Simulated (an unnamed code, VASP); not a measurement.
**Al4N: VASP beside the unnamed code**

```
CELL_PARAMETERS angstrom
2.83943 0.00000 0.00000
0.00000 2.83943 0.00000
0.00000 0.00000 25.02333
ATOMIC_POSITIONS crystal
Al 0.50000 0.50000 0.33968
Al 0.00000 0.00000 0.41992
Al 0.50000 0.50000 0.50199
Al 0.00000 0.00000 0.58582
N 0.50000 0.50000 0.58885
```

Alike in both runs: functional PBEsol; k mesh 10 × 10 × 1; occupations gaussian, width 0.1 eV; no spin polarisation.

The unnamed code relaxed the structure, and its values are those at the end. VASP's run is a single point on that final structure, the one shown.

```csv
,VASP,unnamed code
version,VASP 6.6.1,unnamed code
potentials or method,"VASP PAW PBE potentials, release 64 (Al, N)","scalar-relativistic, plane waves, PAW"
plane-wave cutoff (eV),520,420
valence electrons in the cell,17,17
```

|  | VASP | unnamed code | unnamed code less VASP |
| --- | --- | --- | --- |
| gap on the k mesh at the Fermi level (eV) | none | none | - |
| rms of the force components (eV/Å) | 0.093 | 0.092 | -0.0009 |

A gap of «none» marks a metal or a gap that the smearing closes. The unnamed code warned: «xc_potential_rough_in_thin_density».

Caveats: the PAW data sets were made with another functional, which shifts forces and pressure a little (VASP).

Time and hardware:

|  | VASP | unnamed code |
| --- | --- | --- |
| wall time | not given | 55 s |
| run on | 1 core | 1 thread |
| processor | AMD EPYC 7R43 (Zen 3) | AMD EPYC 7R43 (Zen 3) |
| launch command | `mpirun -np 1 vasp_std > vasp.out` | `dft run input.yaml --threads 1 --pin off --max-ram 2560MiB --backend cpu --events-out ev --progress --plain --runs-dir out` |

Each run was timed once on a shared host, so it is rough. The unnamed code's time covers its whole relaxation, of 5 steps. The unnamed code was a development build.
